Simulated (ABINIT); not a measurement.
Wanted: the native input for an ABINIT 10.8.3 (patched build) run.

| Property | Result |
| --- | --- |
| Task | relaxation of cell and atoms |
| Functional | LDA |
| Potentials or basis | JTH PAW LDA v2.0 |
| Cutoff | 435 eV |
| k mesh | 6 × 9 × 6 |
| Occupations | fermi-dirac, width 0.05 eV |
| Spin | no spin polarisation |
| Cell freedom (optcell) | 2 |
| Cutoff smearing ecutsm (Ha) | 0.5 |
| Optimiser (ionmov) | 2 |
| Force stop (Ha/bohr) | 0.0005 |
| Fine-grid cutoff | 870.764 eV |

Crystal: NbRh.

```
Rh Nb
1.0
     4.51000    0.00000    0.00000
     0.00000    2.81300    0.00000
     0.00000    0.00000    4.80800
Rh Nb
2 2
Direct
  0.75000 0.50000 0.32800
  0.25000 0.50000 0.67200
  0.75000 0.00000 0.81800
  0.25000 0.00000 0.18200
```

The input as run:

run.abi

```
# Pseudopotentials
pp_dirpath "./"
pseudos "Rh.LDA_PW-JTH.xml, Nb.LDA_PW-JTH.xml"

# Structure
acell 4.51 2.813 4.808 Angstrom
rprim
     1.0000000000     0.0000000000     0.0000000000
     0.0000000000     1.0000000000     0.0000000000
     0.0000000000     0.0000000000     1.0000000000
ntypat 2
znucl 45 41
natom 4
typat 1 1 2 2
xred
     0.7500000000     0.5000000000     0.3280000000
     0.2500000000     0.5000000000     0.6720000000
     0.7500000000     0.0000000000     0.8180000000
     0.2500000000     0.0000000000     0.1820000000
chkprim 0
chksymtnons 0
tolsym 1.0e-6

# Plane-wave basis
ecut 16.0
pawecutdg 32.0

# k points
kptopt 1
ngkpt 6 9 6
nshiftk 1
shiftk 0.0 0.0 0.0

# Exchange and correlation
ixc 7

# Bands and occupations
nband 36
occopt 3
tsmear 0.00183747

# SCF cycle
nstep 100
tolvrs 1.0e-9

# Output
iomode 3
prtwf 0
prtden 0
prteig 0
prtebands 0

# Relaxation
ionmov 2
ntime 60
tolmxf 0.0005
optcell 2
dilatmx 1.08
ecutsm 0.5
```

Potentials or basis: JTH PAW LDA v2.0.

Command:

```sh
$ mpirun --bind-to none -np 4 abinit run.abi > log 2>&1
```

Results of the run:

```yaml
Relaxed_volume: 15.08 Å³/atom
Relaxed_cell: a = 4.491 Å, b = 2.776 Å, c = 4.839 Å, α = 90.00°, β = 90.00°, γ = 90.00°
Space_group_after_relaxing_to_0.05_Å: Pmma (No. 51)
Energy_gained_by_relaxing: 21.7 meV/atom
Ionic_steps: 11
Pressure_after_relaxing: 0.1 GPa
Band_gap_on_the_k_mesh: none (metal or under the smearing width)
Valence_electrons_inside_the_program's_atomic_spheres: Rh 14.99; Nb 10.19
```

It took 6 min on 4 MPI ranks on Intel(R) Xeon(R) 6975P-C (Granite Rapids) (shared host), peak memory 0.44 GiB a rank.
